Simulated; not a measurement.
# TiO2 (100): surface energy and levels

This session takes TiO2 and sets out to compute energy, relaxation and work function or band edges of the (100) face.

Program: an electronic-structure code. Level of theory: DFT PBEsol, scalar-relativistic, plane waves, PAW. These are calculated values, not measurements.

2 further runs of the same task are left out: 2 set aside as unsound or not needed. Runs told in other sessions of the task aren't counted.

## Step 1: The structure to begin with

It takes space group P4_2/mnm (No. 136, tetragonal). Conventional cell: a = 4.591 Å, b = 4.591 Å, c = 2.939 Å, α = 90.00°, β = 90.00°, γ = 90.00°. Ti (site symmetry mmm) is surrounded by 6 O at 1.94 to 1.98 Å. O (site symmetry m2m) has 3 Ti at 1.94 to 1.98 Å in its first shell of neighbours.

Coordinates:

```cif
data_structure
_symmetry_space_group_name_H-M 'P 1'
_symmetry_Int_Tables_number 1
_cell_length_a 4.5912
_cell_length_b 4.5912
_cell_length_c 2.9390
_cell_angle_alpha 90.000
_cell_angle_beta 90.000
_cell_angle_gamma 90.000
_cell_volume 61.95
loop_
_atom_site_label
_atom_site_type_symbol
_atom_site_fract_x
_atom_site_fract_y
_atom_site_fract_z
_atom_site_occupancy
Ti1 Ti 0.00000 0.00000 0.00000 1
Ti2 Ti 0.50000 0.50000 0.50000 1
O1 O 0.30444 0.30444 0.00000 1
O2 O 0.19556 0.80444 0.50000 1
O3 O 0.69556 0.69556 0.00000 1
O4 O 0.80444 0.19556 0.50000 1
```

It is the result of an earlier relaxation at this level (volume 10.33 Å³/atom; gap on the mesh: 1.87 eV).

The bulk reference comes from a run made before at the same settings: -1199.9345 eV/atom.

## Step 2: The (100) slab

Miller indices refer to the conventional cell of the relaxed bulk, P4_2/mnm (No. 136): a = 4.591 Å, b = 4.591 Å, c = 2.939 Å, α = 90.00°, β = 90.00°, γ = 90.00°.

Cut from the relaxed bulk: a (100) slab, 13.3 Å thick as cut, with 15 Å of vacuum; its outer planes are O (top) and O (bottom).

The slab as cut. Layers, bottom to top:

```
plane  atoms per cell  height over the lowest (Å)
    1               O                        0.00
    2              Ti                        0.90
    3               O                        1.80
    4               O                        2.30
    5              Ti                        3.19
    6               O                        4.09
    7               O                        4.59
    8              Ti                        5.49
    9               O                        6.39
   10               O                        6.89
   11              Ti                        7.78
   12               O                        8.68
   13               O                        9.18
   14              Ti                       10.08
   15               O                       10.98
   16               O                       11.48
   17              Ti                       12.38
   18               O                       13.27
```

## Step 3: Single point on the unrelaxed (100) slab

The cell repeats along c, and a dipole correction in the vacuum removes the field between the copies.

Input file input.yaml:

```yaml
crystal:
  lattice:
    - [2.9389939992, 0.0, 0.0]
    - [0.0, 4.5912476233, 0.0]
    - [0.0, 0.0, 28.2738593696]
  atoms:
    - { symbol: O, position: [0.5, 0.1955612568, 0.2652626902] }
    - { symbol: Ti, position: [0.0, 0.0, 0.297018884] }
    - { symbol: O, position: [0.5, 0.8044387432, 0.3287750777] }
    - { symbol: O, position: [0.0, 0.3044387432, 0.3464551367] }
    - { symbol: Ti, position: [0.5, 0.5, 0.3782113304] }
    - { symbol: O, position: [0.0, 0.6955612568, 0.4099675241] }
    - { symbol: O, position: [0.5, 0.1955612568, 0.4276475831] }
    - { symbol: Ti, position: [0.0, 0.0, 0.4594037768] }
    - { symbol: O, position: [0.5, 0.8044387432, 0.4911599705] }
    - { symbol: O, position: [0.0, 0.3044387432, 0.5088400295] }
    - { symbol: Ti, position: [0.5, 0.5, 0.5405962232] }
    - { symbol: O, position: [0.0, 0.6955612568, 0.5723524169] }
    - { symbol: O, position: [0.5, 0.1955612568, 0.5900324759] }
    - { symbol: Ti, position: [0.0, 0.0, 0.6217886696] }
    - { symbol: O, position: [0.5, 0.8044387432, 0.6535448633] }
    - { symbol: O, position: [0.0, 0.3044387432, 0.6712249223] }
    - { symbol: Ti, position: [0.5, 0.5, 0.702981116] }
    - { symbol: O, position: [0.0, 0.6955612568, 0.7347373098] }
basis:
  ecutwfc: 420
kpoints:
  mp_grid: { grid: [9, 6, 1] }
hamiltonian:
  xc: pbesol
scf:
  occupations: { method: gaussian, width: 0.05 }
output:
  forces: true
  stress: true
  eigenvalues: true
  write_density: true
  write_potential: true
  elf: true
  volumetric_format: npy
efield:
  axis: 3
  dipole_correction: true
  ramp_width: 0.04
```

Started as:

```console
$ dft run input.yaml --threads 2 --pin off --max-ram 5120MiB --backend cpu --events-out ev --progress --plain --runs-dir out
```

Standard output:

```text
Warning: RAYON_NUM_THREADS=2 ignored (pool sized by the plan → 2); use --threads N
Engine: dft, aarch64-unknown-linux-gnu
Pseudopotentials: kind: paw
Pseudopotential: O, paw, valence charge 6, recommended cutoff 420 eV (normal), O.paw
Pseudopotential: Ti, paw, valence charge 12, recommended cutoff 420 eV (normal), Ti.paw
Functional definition: PBEsol
  exchange = pbesol_x
  correlation = pbesol_c
Crystal: 18 atoms, lattice volume = 381.518 Å³
Basis set: ecut = 420 eV, 7413 PW (Γ), exchange–correlation on 40×64×384 points (8 copies of the dense FFT grid, shifted against one another)
Bands: 90, of which v1, the nominal top of the filled ones, is band 72 counted from 1 (71 counted from 0)
Symmetry: 2 space group operations
k-points: 20 of 54 (time reversal used)
Non-local potential: O, projectors of the file, l = 0: 2, l = 1: 2, l = 2: 1
Non-local potential: Ti, projectors of the file, l = 0: 3, l = 1: 2, l = 2: 3, l = 3: 1
PAW form: soft (Blöchl's): semilocal exchange-correlation on the pseudo side does not see the compensation charge
PAW frozen core: O, regenerated for the run's functional, and the local potential with it (the file was generated under x = pbe(κ = 0.804, μ = 0.2195149727645171), c = pbe(β = 0.06672455060314922))
PAW frozen core: Ti, regenerated for the run's functional, and the local potential with it (the file was generated under x = pbe(κ = 0.804, μ = 0.2195149727645171), c = pbe(β = 0.06672455060314922))
PAW one-centre angular grid: O, 110 points (default); XC on 64 Gauss nodes
PAW one-centre angular grid: Ti, 590 points (default); XC on 64 Gauss nodes
Initial density: superposition of atomic densities (neutral atoms: chi_scale 0, normalization atom), corrected by the library's trained network
Initial wavefunctions: pseudopotential atomic-orbital guess
Functional: x = pbesol(κ = 0.804, μ = 0.12345679012345678), c = pbesol(β = 0.046)
SCF iter   1: F=—  HF=-21596.187385 eV  |F-HF|=—  |Δ(HF+E_count)|=         —  Δρ=1.30e-2  dr2=5.61e-1  ethr=1.77e-3  p=0.000 e·Å  D=1.07e-13 V/Å  ΔV_dip=-0.00 eV  dr2_dipole=4.24e-8  V_vac-E_F(+/−)=6.19/6.19 eV  ⟨swp⟩=6.8  Hψ=7622  notcnv=0
efield: sawtooth ramp at fractional position 0.9800 (placed from the atoms, in the widest stretch of the axis that holds none; the zero of the levels goes with the place), width 0.0400; the density the first Hamiltonian is built on has a dipole p = 0.000 e·Å; the dipole correction subtracts the counter field D = 1.07e-13 V/Å, which shifts the + side's vacuum level by -0.00 eV against the − side's; the planar-averaged density in the ramp window peaks in size at 2.3e-6 e/Å³
preconditioner: auto → Resta (q_TF=auto, 2.319 Å⁻¹)  ε∞=5.1  [insulator: Δε(μ)=1.892 eV  Ē_g=9.192 eV  σ=0.050 eV  W_gap=1.00  n_scr=72 (ndim 8)  ℏωp=18.6 eV  f_vac=0.484  D(μ)=0.00/eV (n_scr^D=0)  ε∞_Penn≈5.1  vacuum switching on, ρ_ref=6.1e-3 e/Å³]
SCF iter   2: F=—  HF=-21596.123333 eV  |F-HF|=—  |Δ(HF+E_count)|=   6.41e-2  Δρ=8.62e-3  dr2=2.82e-1  ethr=3.89e-4  p=0.000 e·Å  D=2.10e-5 V/Å  ΔV_dip=-0.00 eV  dr2_dipole=2.47e-8  V_vac-E_F(+/−)=6.36/6.36 eV  ⟨swp⟩=2.0  Hψ=3140  notcnv=0  defer=260
SCF iter   3: F=—  HF=-21596.078368 eV  |F-HF|=—  |Δ(HF+E_count)|=   4.50e-2  Δρ=2.29e-3  dr2=1.71e-2  ethr=1.96e-4  p=0.000 e·Å  D=1.12e-5 V/Å  ΔV_dip=-0.00 eV  dr2_dipole=7.72e-9  V_vac-E_F(+/−)=6.41/6.41 eV  ⟨swp⟩=2.0  Hψ=2361  notcnv=0  defer=260
SCF iter   4: F=—  HF=-21596.077140 eV  |F-HF|=—  |Δ(HF+E_count)|=   1.23e-3  Δρ=1.43e-3  dr2=8.23e-3  ethr=1.19e-5  p=-0.000 e·Å  D=-2.67e-6 V/Å  ΔV_dip=0.00 eV  dr2_dipole=5.61e-10  V_vac-E_F(+/−)=6.44/6.44 eV  ⟨swp⟩=3.7  Hψ=3677  notcnv=0  defer=260
SCF iter   5: F=—  HF=-21596.076419 eV  |F-HF|=—  |Δ(HF+E_count)|=   7.20e-4  Δρ=4.48e-4  dr2=5.21e-4  ethr=5.72e-6  p=-0.000 e·Å  D=-2.55e-6 V/Å  ΔV_dip=0.00 eV  dr2_dipole=4.23e-10  V_vac-E_F(+/−)=6.47/6.47 eV  ⟨swp⟩=2.0  Hψ=2300  notcnv=0  defer=260
SCF iter   6: F=—  HF=-21596.076622 eV  |F-HF|=—  |Δ(HF+E_count)|=   2.03e-4  Δρ=1.36e-4  dr2=9.80e-5  ethr=3.62e-7  p=0.000 e·Å  D=4.82e-6 V/Å  ΔV_dip=-0.00 eV  dr2_dipole=1.59e-9  V_vac-E_F(+/−)=6.47/6.47 eV  ⟨swp⟩=2.5  Hψ=2858  notcnv=0  defer=260
SCF iter   7: F=—  HF=-21596.076464 eV  |F-HF|=—  |Δ(HF+E_count)|=   1.58e-4  Δρ=6.31e-5  dr2=1.54e-5  ethr=6.81e-8  p=0.000 e·Å  D=1.58e-6 V/Å  ΔV_dip=-0.00 eV  dr2_dipole=1.39e-10  V_vac-E_F(+/−)=6.46/6.46 eV  ⟨swp⟩=2.0  Hψ=2562  notcnv=0  defer=260
SCF iter   8: F=—  HF=-21596.076470 eV  |F-HF|=—  |Δ(HF+E_count)|=   5.63e-6  Δρ=3.73e-5  dr2=6.29e-6  ethr=1.07e-8  p=-0.000 e·Å  D=-2.17e-7 V/Å  ΔV_dip=0.00 eV  dr2_dipole=7.92e-12  V_vac-E_F(+/−)=6.46/6.46 eV  ⟨swp⟩=2.0  Hψ=2488  notcnv=0  defer=260
SCF iter   9: F=—  HF=-21596.076472 eV  |F-HF|=—  |Δ(HF+E_count)|=   1.93e-6  Δρ=1.31e-5  dr2=8.73e-7  ethr=4.37e-9  p=-0.000 e·Å  D=-4.09e-7 V/Å  ΔV_dip=0.00 eV  dr2_dipole=9.96e-12  V_vac-E_F(+/−)=6.46/6.46 eV  ⟨swp⟩=2.0  Hψ=2277  notcnv=0  defer=260
SCF iter  10: F=—  HF=-21596.076472 eV  |F-HF|=—  |Δ(HF+E_count)|=   1.95e-7  Δρ=7.58e-6  dr2=2.67e-7  ethr=6.06e-10  p=0.000 e·Å  D=1.56e-9 V/Å  ΔV_dip=-0.00 eV  dr2_dipole=1.03e-13  V_vac-E_F(+/−)=6.46/6.46 eV  ⟨swp⟩=2.2  Hψ=2709  notcnv=0  defer=260
SCF iter  11: F=-21596.076472 eV  HF=-21596.076472 eV  |F-HF|=2.79e-9  |Δ(HF+E_count)|=   6.95e-8  Δρ=4.33e-6  dr2=7.58e-8  ethr=6.94e-11  p=0.000 e·Å  D=3.06e-8 V/Å  ΔV_dip=-0.00 eV  dr2_dipole=4.21e-13  V_vac-E_F(+/−)=6.46/6.46 eV  ⟨swp⟩=17.2  Hψ=14849  notcnv=0
SCF 1 converged in 11 iterations: F = -21596.076472 eV  dr2 = 7.58e-8
WARN: The output density's exchange-correlation potential varies sharply where the density is thin. Do not read a vacuum level from v_tot or v_xc, or from such a field of the output density. On a cell that repeats whose density bears no net charge and no dipole along the vacuum's axis use v_es (v_loc + v_h of the components); under efield.dipole_correction with no amplitude use v_es + v_field, which holds any external_charges[].barrier, or the levels of the report's work_function block, which leave it out; under a non-zero efield.amplitude the vacuum is tilted and has no level; on a cell that repeats and bears such a dipole with no correction it is tilted too, and efield.dipole_correction with no amplitude gives each side of its ramp a level where efield: is served; in a cell that repeats whose density bears a net charge (total_charge, or a fill off its count) it is curved and has none; of a slab under crystal.periodic whose density bears no net charge use v_es, which has a level on each side, short of where the two are joined; of another it falls or rises all the way out and has none; of a slab beside external_charges read slab_vacuum_level instead, which it has where they leave it neutral. The grid or the basis barely resolves most such structure, and the values can differ between equally converged runs; as a rule a tighter scf.convergence.dr2_threshold does not remove it. Where the density itself ripples (under the LDA too) a higher basis.ecutwfc lessens it. The files hold the spikes' plane waves up to the density's cutoff. Files: v_tot_of_output_density and the like, and their columns of v_z.tsv (output.write_potential); v_xc_of_output_density and the like, and their columns of v_comp_z.tsv (output.write_potential_components). Measured: with its Gaussian average of σ = 0.25 Å subtracted twice, the exchange-correlation potential is over 0.1 eV at 730 of the grid points where the equally averaged density (valence and model cores) is under 1e-3 e/Å³, and 0.267 eV at the most among them, at an averaged density of 2.0e-7 e/Å³. The input density's (outcome.potential() and, of a run that writes arrays, v_tot and v_xc) is over 0.1 eV, so measured, at 227 points of its own thin density, 0.253 eV at the most. See output.write_potential in the manual, Limitations
SCF converged after 11 iterations
Free energy (F): -21596.076472 eV
Harris-Foulkes:  -21596.076472 eV  (|F-HF|=2.79e-9)
Internal energy: -21596.076472 eV  (E = F + TS)
E sigma→0 (E₀):  -21596.076472 eV
Fermi energy:    1.613691 eV
Dipole field:    D = -0.000001 V/Å  (p = -0.000001 e·Å, saw-weighted, corrected)
Work function:   Φ+ = 6.4582 eV   Φ− = 6.4581 eV
Levels:          The Fermi level and band energies are counted from a zero that moves with the ramp; work functions are not
--- Per-component energies (eV) ---
  E_band       = -2352.077609
  E_kinetic    = 3722.697170
  E_local      = -181218.138045  (includes V_loc(G=0)·N_el)
  E_nonlocal   = 602.491779
  E_hartree    = 88909.668588
  E_xc         = -1457.221807
  E_vxc        = -1854.532522  (∫ρ·V_xc dr)
  E_paw        = -7945.573712  (= ΣΔE_a)
  E_vpaw       = -1423.910742  (= ΣTr[D̂ρ^β])
  E_aug_tail   = 0.030091  (compensation charges beyond the density's cutoff)
  E_efield     = 0.000000  (sawtooth field / dipole correction)
  E_vefield    = 0.000000  (∫n·V_field dr)
  E_ewald      = 75788.709702
  E_core_change = 1.259761  (= ΣΔE_core)
  E_smearing   = -0.000000  (= −TS)
  E_closure    = -0.000000  (closes the sum)
  Σ components = -21596.076472   (vs F -21596.076472, Δ=0.00e0)
--- Forces (eV/Å), atoms counted from 1 ---
  atom   1  O      0.00000000    -2.27259122     1.01635093
  atom   2  Ti     0.00000000     3.83199933    -0.54338434
  atom   3  O      0.00000000    -1.09597730    -0.05426949
  atom   4  O      0.00000000    -0.47626471    -0.35977437
  atom   5  Ti     0.00000000     0.12551944    -0.02916361
  atom   6  O      0.00000000    -0.08973265    -0.09044091
  atom   7  O      0.00000000    -0.05456527     0.04897164
  atom   8  Ti     0.00000000     0.05466458     0.00882384
  atom   9  O      0.00000000    -0.02304553     0.01803926
  atom  10  O      0.00000000    -0.02304616    -0.01804016
  atom  11  Ti     0.00000000     0.05466431    -0.00882193
  atom  12  O      0.00000000    -0.05456488    -0.04897196
  atom  13  O      0.00000000    -0.08973103     0.09043908
  atom  14  Ti     0.00000000     0.12551992     0.02916274
  atom  15  O      0.00000000    -0.47626391     0.35977392
  atom  16  O      0.00000000    -1.09597594     0.05427067
  atom  17  Ti     0.00000000     3.83199962     0.54338346
  atom  18  O      0.00000000    -2.27259039    -1.01634938
  max |Σ_I F_I| component: 1.82e-5 eV/Å
--- Stress (GPa, compression-positive) ---
       -3.017024       0.000000       0.000000
        0.000000      -1.864962      -0.000001
        0.000000      -0.000001      -1.333157
  P = ⅓ Tr σ = -2.0717 GPa (-20.717 kbar)
--- Band table (eV; the first three rows and the last of 20) ---
  k-point 0: bands = ["-55.8607", "-55.8556", "-55.8500", "-55.8459", "-55.6071", "-55.6071", "-32.2964", "-32.2957", "-32.2661", "-32.2650", "-32.1808", "-32.1796", "-32.1479", "-32.1471", "-32.0899", "-32.0860", "-32.0710", "-32.0672", "-32.0672", "-32.0566", "-31.9285", "-31.9284", "-31.7161", "-31.7161", "-17.3880", "-17.1226", "-16.7322", "-16.3618", "-16.1838", "-16.1602", "-15.7345", "-15.6641", "-15.6101", "-15.5464", "-14.6146", "-14.6130", "-5.0036", "-4.6730", "-4.5715", "-4.4278", "-4.1952", "-3.8427", "-3.8232", "-3.6513", "-3.1408", "-3.1375", "-3.1055", "-3.1017", "-2.8121", "-2.6457", "-2.6448", "-2.3668", "-2.2323", "-2.0607", "-1.9683", "-1.6904", "-1.2299", "-1.0767", "-0.8002", "-0.7451", "-0.5802", "-0.4432", "-0.3368", "-0.3095", "-0.2309", "0.0364", "0.1506", "0.1851", "0.2371", "0.3693", "0.4649", "0.5713", "2.6560", "2.8325", "3.0790", "3.1162", "3.2973", "3.3321", "3.3405", "3.5491", "3.5559", "3.6182", "3.6301", "3.7138", "3.7234", "3.7251", "4.1916", "4.6460", "4.6989", "4.7030"]
[... 3 lines left out ...]
```

It took 51 s on 2 threads of Arm Neoverse V2, shared host; peak memory 0.92 GiB.

This gives gap on the mesh 2.08 eV; ionisation potential 7.50 eV; electron affinity 5.42 eV.

Plane-averaged electrostatic potential energy of an electron across the slab, counted from the valence-band top:

z (Å), V (eV) and a bar:
```
     1.77       7.50 ##############################
     2.36       7.50 ##############################
     2.65       7.50 ##############################
     3.24       7.50 ##############################
     3.83       7.50 ##############################
     4.42       7.50 ##############################
     4.71       7.50 ##############################
     5.30       7.49 ##############################
     5.89       7.44 ##############################
     6.18       7.33 ##############################
     6.77       6.20 ###########################
     7.36      -0.17 ###########
     7.95      -3.85 #
     8.25      -3.63 ##
     8.84      -3.91 #
     9.42      -4.29 
     9.72      -4.23 
    10.31      -4.00 #
    10.90      -3.75 ##
    11.49      -3.89 #
    11.78      -4.41 
    12.37      -3.88 #
    12.96      -3.89 #
    13.25      -3.77 ##
    13.84      -4.00 #
    14.43      -4.00 #
    15.02      -3.77 ##
    15.32      -3.89 #
    15.90      -3.88 #
    16.49      -4.41 
    16.79      -3.89 #
    17.38      -3.75 ##
    17.97      -4.00 #
    18.55      -4.23 
    18.85      -4.29 
    19.44      -3.91 #
    20.03      -3.63 ##
    20.32      -3.85 #
    20.91      -0.17 ###########
    21.50       6.20 ###########################
    22.09       7.33 ##############################
    22.38       7.44 ##############################
    22.97       7.49 ##############################
    23.56       7.50 ##############################
    23.86       7.50 ##############################
    24.45       7.50 ##############################
    25.03       7.50 ##############################
    25.62       7.50 ##############################
    25.92       7.50 ##############################
    26.51       7.50 ##############################
```

Density in a lattice plane of the grid's cell (edges 4.59 and 28.27 Å, at 0.000 of the third edge), which holds Ti and O.

Values in e/Å³, 12 rows by 6 columns:
```
0.00 0.00 0.00 0.00 0.00 0.00
0.00 0.00 0.00 0.00 0.00 0.00
0.03 0.01 0.03 0.33 3.48 0.83
0.13 1.64 6.59 0.50 0.07 0.09
0.20 0.12 0.07 0.40 5.05 1.33
0.16 1.47 5.84 0.44 0.07 0.11
0.14 0.10 0.07 0.48 6.30 1.57
0.28 1.20 4.29 0.36 0.07 0.13
0.07 0.08 0.03 0.01 0.00 0.02
0.00 0.00 0.00 0.00 0.00 0.00
0.00 0.00 0.00 0.00 0.00 0.00
0.00 0.00 0.00 0.00 0.00 0.00
```
Columns run along the first of these edges and rows up along the second, over one cell in 6 and 12 even steps from the bottom left corner. Atoms in the plane (fractional): Ti at (0.00, 0.30), O at (0.30, 0.35), O at (0.70, 0.41), Ti at (0.00, 0.46), O at (0.30, 0.51), O at (0.70, 0.57), Ti at (0.00, 0.62), O at (0.30, 0.67), O at (0.70, 0.73).

ELF in the same plane.

Ten even steps from '0' (0.00) to '9' (0.83):
```
000000
000000
000000
000010
202799
078163
459400
710392
013398
097700
230033
000679
095700
041005
000000
000000
000000
000000
000000
000000
```
Columns run along the first of these edges and rows up along the second, over one cell in 6 and 20 even steps from the bottom left corner. Atoms in the plane (fractional): Ti at (0.00, 0.30), O at (0.30, 0.35), O at (0.70, 0.41), Ti at (0.00, 0.46), O at (0.30, 0.51), O at (0.70, 0.57), Ti at (0.00, 0.62), O at (0.30, 0.67), O at (0.70, 0.73).

Both are smooth fields of the valence electrons: close to the nuclei they are not physical.

Maxima of ELF outside the ion cores: 0.86 beside O, off the lines to its neighbours, 0.6 Å from O; 0.84 in the shell around O, 0.6 Å from O.

(Part 1 of 2 ends here.)
